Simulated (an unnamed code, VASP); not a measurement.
# BAs in VASP and in the unnamed code

Contents of INCAR:

```
  PREC = Accurate
  ENCUT = 520
  EDIFF = 1E-6
  ISMEAR = 0
  SIGMA = 0.05
  LREAL = F
  LASPH = T
  NELM = 80
  ALGO = Normal
  ISIF = 2
  LWAVE = F
  LCHARG = F
  NBANDS = 21
```

File KPOINTS:

```
Automatic mesh
0
Gamma
  9 9 4
```

File POSCAR:

```
BAs
1.0
    2.3885000000     -2.3885000000      0.0000000000
    2.3885000000      0.0000000000     -2.3885000000
    4.7770000000      4.7770000000      4.7770000000
B As
3 3
Direct
    0.6666666667      0.6666666667      0.3333333333
    0.0000000000      0.0000000000      0.0000000000
    0.3333333333      0.3333333333      0.6666666667
    0.6666666667      0.6666666667      0.0833333333
    1.0000000000      1.0000000000      0.7500000000
    0.3333333333      0.3333333333      0.4166666667
```

Input for the unnamed code:

```yaml
crystal:
  lattice:
    - [2.3885, -2.3885, 0.0]
    - [2.3885, 0.0, -2.3885]
    - [4.777, 4.777, 4.777]
  atoms:
    - { symbol: B, position: [0.6666666667, 0.6666666667, 0.3333333333] }
    - { symbol: B, position: [0.0, 0.0, 0.0] }
    - { symbol: B, position: [0.3333333333, 0.3333333333, 0.6666666667] }
    - { symbol: As, position: [0.6666666667, 0.6666666667, 0.0833333333] }
    - { symbol: As, position: [1.0, 1.0, 0.75] }
    - { symbol: As, position: [0.3333333333, 0.3333333333, 0.4166666667] }
basis:
  ecutwfc: 420
kpoints:
  mp_grid: { grid: [9, 9, 4] }
hamiltonian:
  xc: lda
scf:
  occupations: { method: gaussian, width: 0.05 }
output:
  forces: true
  stress: true
  eigenvalues: true
```

Alike in both runs: task single point; functional LDA; k mesh 9 × 9 × 4; occupations gaussian, width 0.05 eV; no spin polarisation.

|  | VASP | unnamed code |
| --- | --- | --- |
| version | VASP 6.6.1 | unnamed code |
| potentials or method | VASP PAW LDA potentials, release 64 (B, As) | scalar-relativistic, plane waves, PAW |
| plane-wave cutoff (eV) | 520 | 420 |
| valence electrons in the cell | 24 | 54 |

The unnamed code gave:

| Property | Result |
| --- | --- |
| gap on the k mesh at the Fermi level (eV) | 1.24 |
| least direct gap on the mesh (eV) | 2.66 |
| pressure (GPa) | -3.9 |

Which values does VASP return?

gap on the k mesh at the Fermi level (eV): 1.23; least direct gap on the mesh (eV): 2.66; pressure (GPa): -3.1.

The two sets of potentials don't hold the same shells in valence.

Caveats: an odd mesh through Γ misses points on the zone boundary, where band edges often lie.

Cost of the runs:

- unnamed code: 8.3 s of wall time on 2 threads of an Intel Xeon at 2.5 GHz (Skylake/Cascade Lake), started by `dft run input.yaml --threads 2 --pin off --max-ram 5120MiB --backend cpu --events-out ev --progress --plain --runs-dir out`.

Each run was timed once on a shared host, so it is rough. A run may also have computed things that aren't shown. The unnamed code was a development build.
